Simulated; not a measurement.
The system is NaNiO2.

```xyz
4
Lattice="1.4726 0.8502 5.1728 -1.4726 0.8502 5.1728 0.0000 -1.7004 5.1728" Properties=species:S:1:pos:R:3 pbc="T T T"
Ni    0.0000    0.0000    0.0000
Na    0.0000    0.0000    7.7593
O     0.0000    0.0000   11.3446
O     0.0000    0.0000    4.1740
```

Measurements of this composition are mostly on another form, of space group No. 12.

Base run:

```yaml
Program: an electronic-structure code
Functional: PBEsol
Potentials_or_basis: built-in PAW
Cutoff: 420 eV
Density_cutoff: 1680 eV
k_mesh: 10 × 10 × 10
Occupations: fermi-dirac, width 0.05 eV
Spin: collinear spin, ferromagnetic start
Starting_moments: "[1.0, 0.0, 0.0, 0.0] μB"
Hubbard_terms: Ni d U = 3 eV
```

Its results: band gap on the k mesh none (metal or under the smearing width); pressure 0.5 GPa; net moment 1.00 μB per cell; site moments Ni +0.97; Na +0.01; O -0.01 μB; largest force 0.077 eV/Å.

**Question.** After a change of settings the same cell gave: band gap on the k mesh none (metal or under the smearing width); pressure 4.6 GPa; net moment 1.00 μB per cell; site moments Ni +1.25; Na +0.00; O -0.15 μB; largest force 0.344 eV/Å. Which change was it?
A. hubbard terms from Ni d U = 3 eV to Ni d U = 5 eV
B. hubbard terms from Ni d U = 3 eV to none; hubbard projectors from ortho-atomic (the default) to none
C. hubbard terms from Ni d U = 3 eV to Ni d U = 6 eV

**Answer.** C.

Caveats: the magnetic or orbital state may not be the lowest; a cell with one magnetic atom can't hold antiferromagnetic order, which such compounds often take; the PAW data sets come from PBE, with cores solved anew for the run's functional, which leaves a small shift of forces and pressure; the density of states is complete only up to the lowest level of the last band computed.

Not every run made on this cell is shown here.

Cost: 7 timed runs behind this (inputs of 4 atoms) took 45 s to 8.1 min of wall time each (median 54 s), on 2 threads of Arm Neoverse N1. Launch command: `dft run input.yaml --threads 2 --pin off --max-ram 5632MiB --backend cpu --events-out ev --progress --plain --runs-dir out`. The hosts were shared with other jobs. The program was a development build.
